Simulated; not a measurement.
Input and steps of a relaxation of cell and atoms on a 10-atom cell of In₂S₃ (R-3c) from a materials database (a PAW code, PBEsol). It starts from the PBE minimum.

```yaml
crystal:
  lattice:
    - [3.3320273661, 1.9237468968, 5.9598064679]
    - [-3.3320273661, 1.9237468968, 5.9598064679]
    - [0.0, -3.8474937935, 5.9598064679]
  atoms:
    - { symbol: In, position: [0.8551645581, 0.8551645581, 0.8551645581] }
    - { symbol: In, position: [0.6448354419, 0.6448354419, 0.6448354419] }
    - { symbol: In, position: [0.1448354419, 0.1448354419, 0.1448354419] }
    - { symbol: In, position: [0.3551645581, 0.3551645581, 0.3551645581] }
    - { symbol: S, position: [0.0479117112, 0.75, 0.4520882888] }
    - { symbol: S, position: [0.75, 0.4520882888, 0.0479117112] }
    - { symbol: S, position: [0.4520882888, 0.0479117112, 0.75] }
    - { symbol: S, position: [0.9520882888, 0.25, 0.5479117112] }
    - { symbol: S, position: [0.5479117112, 0.9520882888, 0.25] }
    - { symbol: S, position: [0.25, 0.5479117112, 0.9520882888] }
kpoints:
  mp_grid: { grid: [4, 4, 4] }
hamiltonian:
  xc: pbesol
scf:
  occupations: { method: fermi_dirac, width: 0.02 }
relax:
  f_tol: 0.005
  cell: {}
```

The trajectory has 8 recorded frames, each with positions in Å and forces in eV/Å. The last, and any step after a large change of cell, is solved on a basis re-selected at its cell; pressure is positive in compression.

Step 1: energy 0.0 meV/atom from step 1, largest force component 0.057 eV/Å, pressure -3.16 GPa
```xyz
10
Lattice="3.3320 1.9237 5.9598 -3.3320 1.9237 5.9598 0.0000 -3.8475 5.9598" Properties=species:S:1:pos:R:3:forces:R:3 pbc="T T T"
In    0.0000    0.0000   15.2898    0.0000    0.0000   -0.0524
In    0.0000    0.0000   11.5293    0.0000    0.0000    0.0524
In    0.0000    0.0000    2.5896    0.0000    0.0000    0.0524
In    0.0000    0.0000    6.3501    0.0000    0.0000   -0.0524
S    -2.3394   -0.2044    7.4498   -0.0287   -0.0496    0.0000
S     0.9926    2.1282    7.4498   -0.0287    0.0496    0.0000
S     1.3467   -1.9237    7.4498    0.0573    0.0000    0.0000
S     2.3394    0.2044   10.4297    0.0287    0.0496    0.0000
S    -1.3467    1.9237   10.4297   -0.0573    0.0000    0.0000
S    -0.9927   -2.1282   10.4297    0.0287   -0.0496    0.0000
```

Step 2: energy -2.7 meV/atom from step 1, largest force component 0.275 eV/Å, pressure +2.79 GPa
```xyz
10
Lattice="3.2523 1.8777 5.8116 -3.2523 1.8777 5.8116 0.0000 -3.7555 5.8116" Properties=species:S:1:pos:R:3:forces:R:3 pbc="T T T"
In    0.0000    0.0000   14.9174    0.0000    0.0000    0.1718
In    0.0000    0.0000   11.2350    0.0000    0.0000   -0.1718
In    0.0000    0.0000    2.5175    0.0000    0.0000   -0.1718
In    0.0000    0.0000    6.1999    0.0000    0.0000    0.1718
S    -2.2990   -0.2264    7.2645    0.1373    0.2378    0.0000
S     0.9534    2.1042    7.2645    0.1373   -0.2378    0.0000
S     1.3456   -1.8777    7.2645   -0.2746    0.0000    0.0000
S     2.2990    0.2264   10.1704   -0.1373   -0.2378    0.0000
S    -1.3456    1.8777   10.1704    0.2746    0.0000    0.0000
S    -0.9534   -2.1042   10.1704   -0.1373    0.2378    0.0000
```

**Question.** Estimate where the relaxation ends.

**Answer.**
Step 3: energy -10.0 meV/atom from step 1, largest force component 0.018 eV/Å, pressure -0.20 GPa
```xyz
10
Lattice="3.2923 1.9008 5.8611 -3.2923 1.9008 5.8611 0.0000 -3.8017 5.8611" Properties=species:S:1:pos:R:3:forces:R:3 pbc="T T T"
In    0.0000    0.0000   15.0349    0.0000    0.0000    0.0071
In    0.0000    0.0000   11.3400    0.0000    0.0000   -0.0071
In    0.0000    0.0000    2.5484    0.0000    0.0000   -0.0071
In    0.0000    0.0000    6.2433    0.0000    0.0000    0.0071
S    -2.3118   -0.2025    7.3264   -0.0089   -0.0154    0.0000
S     0.9806    2.1033    7.3264   -0.0089    0.0154    0.0000
S     1.3312   -1.9008    7.3264    0.0177    0.0000    0.0000
S     2.3118    0.2025   10.2569    0.0089    0.0154    0.0000
S    -1.3312    1.9008   10.2569   -0.0177    0.0000    0.0000
S    -0.9806   -2.1033   10.2569    0.0089   -0.0154    0.0000
```

Step 4: energy -10.1 meV/atom from step 1, largest force component 0.010 eV/Å, pressure -0.04 GPa
```xyz
10
Lattice="3.2865 1.8975 5.8719 -3.2865 1.8975 5.8719 0.0000 -3.7949 5.8719" Properties=species:S:1:pos:R:3:forces:R:3 pbc="T T T"
In    0.0000    0.0000   15.0645    0.0000    0.0000    0.0096
In    0.0000    0.0000   11.3591    0.0000    0.0000   -0.0096
In    0.0000    0.0000    2.5512    0.0000    0.0000   -0.0096
In    0.0000    0.0000    6.2566    0.0000    0.0000    0.0096
S    -2.3097   -0.2056    7.3399    0.0039    0.0067    0.0000
S     0.9768    2.1030    7.3399    0.0039   -0.0067    0.0000
S     1.3329   -1.8975    7.3399   -0.0077    0.0000    0.0000
S     2.3097    0.2056   10.2758   -0.0039   -0.0067    0.0000
S    -1.3329    1.8975   10.2758    0.0077    0.0000    0.0000
S    -0.9768   -2.1030   10.2758   -0.0039    0.0067    0.0000
```

Step 5: energy -10.1 meV/atom from step 1, largest force component 0.007 eV/Å, pressure 0.00 GPa
```xyz
10
Lattice="3.2864 1.8974 5.8692 -3.2864 1.8974 5.8692 0.0000 -3.7948 5.8692" Properties=species:S:1:pos:R:3:forces:R:3 pbc="T T T"
In    0.0000    0.0000   15.0580    0.0000    0.0000    0.0073
In    0.0000    0.0000   11.3534    0.0000    0.0000   -0.0073
In    0.0000    0.0000    2.5496    0.0000    0.0000   -0.0073
In    0.0000    0.0000    6.2542    0.0000    0.0000    0.0073
S    -2.3094   -0.2052    7.3365    0.0017    0.0029    0.0000
S     0.9770    2.1026    7.3365    0.0017   -0.0029    0.0000
S     1.3324   -1.8974    7.3365   -0.0034    0.0000    0.0000
S     2.3094    0.2052   10.2711   -0.0017   -0.0029    0.0000
S    -1.3324    1.8974   10.2711    0.0034    0.0000    0.0000
S    -0.9770   -2.1026   10.2711   -0.0017    0.0029    0.0000
```

Step 6: energy -10.1 meV/atom from step 1, largest force component 0.005 eV/Å, pressure 0.00 GPa
```xyz
10
Lattice="3.2867 1.8976 5.8680 -3.2867 1.8976 5.8680 0.0000 -3.7952 5.8680" Properties=species:S:1:pos:R:3:forces:R:3 pbc="T T T"
In    0.0000    0.0000   15.0562    0.0000    0.0000    0.0051
In    0.0000    0.0000   11.3499    0.0000    0.0000   -0.0051
In    0.0000    0.0000    2.5478    0.0000    0.0000   -0.0051
In    0.0000    0.0000    6.2542    0.0000    0.0000    0.0051
S    -2.3099   -0.2056    7.3350    0.0022    0.0038    0.0000
S     0.9768    2.1032    7.3350    0.0022   -0.0038    0.0000
S     1.3330   -1.8976    7.3350   -0.0044    0.0000    0.0000
S     2.3099    0.2056   10.2691   -0.0022   -0.0038    0.0000
S    -1.3330    1.8976   10.2691    0.0044    0.0000    0.0000
S    -0.9768   -2.1032   10.2691   -0.0022    0.0038    0.0000
```

Step 7: energy -10.1 meV/atom from step 1, largest force component 0.000 eV/Å, pressure 0.00 GPa
```xyz
10
Lattice="3.2865 1.8975 5.8682 -3.2865 1.8975 5.8682 0.0000 -3.7950 5.8682" Properties=species:S:1:pos:R:3:forces:R:3 pbc="T T T"
In    0.0000    0.0000   15.0575    0.0000    0.0000    0.0002
In    0.0000    0.0000   11.3493    0.0000    0.0000   -0.0002
In    0.0000    0.0000    2.5470    0.0000    0.0000   -0.0002
In    0.0000    0.0000    6.2552    0.0000    0.0000    0.0002
S    -2.3097   -0.2055    7.3352    0.0000    0.0000    0.0000
S     0.9769    2.1030    7.3352    0.0000    0.0000    0.0000
S     1.3328   -1.8975    7.3352    0.0000    0.0000    0.0000
S     2.3097    0.2055   10.2693    0.0000    0.0000    0.0000
S    -1.3328    1.8975   10.2693    0.0000    0.0000    0.0000
S    -0.9769   -2.1030   10.2693    0.0000    0.0000    0.0000
```

Step 8: energy -10.0 meV/atom from step 1, largest force component 0.000 eV/Å, pressure 0.00 GPa
```xyz
10
Lattice="3.2865 1.8975 5.8682 -3.2865 1.8975 5.8682 0.0000 -3.7950 5.8682" Properties=species:S:1:pos:R:3:forces:R:3 pbc="T T T"
In    0.0000    0.0000   15.0575    0.0000    0.0000    0.0003
In    0.0000    0.0000   11.3493    0.0000    0.0000   -0.0003
In    0.0000    0.0000    2.5470    0.0000    0.0000   -0.0003
In    0.0000    0.0000    6.2552    0.0000    0.0000    0.0003
S    -2.3097   -0.2055    7.3352    0.0000    0.0000    0.0000
S     0.9769    2.1030    7.3352    0.0000    0.0000    0.0000
S     1.3328   -1.8975    7.3352    0.0000    0.0000    0.0000
S     2.3097    0.2055   10.2693    0.0000    0.0000    0.0000
S    -1.3328    1.8975   10.2693    0.0000    0.0000    0.0000
S    -0.9769   -2.1030   10.2693    0.0000    0.0000    0.0000
```

In 7 steps the volume changed by -4.2 %; between the first SCF and the last, each on a basis chosen for its cell, the energy fell by 10.0 meV an atom. Final cell: the symmetry is R-3c (No. 167, trigonal); a = 6.573 Å, c = 17.605 Å in the conventional setting, 21.96 Å³ an atom. Around In lie 6 S at 2.56–2.69 Å; around S lie 4 In at 2.56–2.69 Å.

Command: `dft run input.yaml --threads 2 --pin off --max-ram 20275MiB --backend cpu --events-out ev --progress --plain --runs-dir out`. It took 21 s on 2 threads of AMD EPYC 7R13 Processor (Zen 3) (shared host), load about 4.1 per core; peak host memory 0.63 GiB.

Calculated for a static, non-magnetic cell.
